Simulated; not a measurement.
The system is NbRu3.

```xyz
4
Lattice="2.7751 0.0000 0.0000 -1.3875 2.4033 0.0000 0.0000 0.0000 9.0133" Properties=species:S:1:pos:R:3 pbc="T T T"
Ru    0.0000    1.6022    2.1190
Ru    0.0000    1.6022    6.8943
Ru    0.0000    0.0000    0.0000
Nb    0.0000    0.0000    4.5066
```

The cell comes from a database or a generator and needn't be the stable form of this composition.

Base run:

| Quantity | Value |
| --- | --- |
| Program | unnamed code |
| Functional | LDA |
| Potentials or basis | all-electron LAPW, scalar-relativistic |
| Cutoff | 259 eV |
| Density cutoff | 1037 eV |
| Basis error allowed | 0.002 eV/atom |
| k mesh | 11 × 11 × 3 |
| Occupations | fermi-dirac, width 0.05 eV |
| Spin | no spin polarisation |

Its results: pressure -17.3 GPa; largest force 0.348 eV/Å.

Q: After a change of settings the same cell gave: pressure -8.1 GPa; largest force 0.302 eV/Å. Which change was it?
A. functional from LDA to PBEsol; basis error allowed from 0.002 eV/atom to 0.001 eV/atom
B. functional from LDA to PBEsol; k mesh from 11 × 11 × 3 to 8 × 8 × 2
C. functional from LDA to PBEsol
D. functional from LDA to r2SCAN

A: D.

Not every run made on this cell is shown here.

Wall times with 4 atoms in the input: PBEsol band structure (2 runs), 46 to 52 s each; LDA band structure, 52 s; r2SCAN band structure, 60 s; PBEsol single point, 63 s. They ran on 2 threads of Arm Neoverse V1 or Arm Neoverse V2. Each time covers all that its run computed. The hosts were shared with other jobs. The program was a development build.
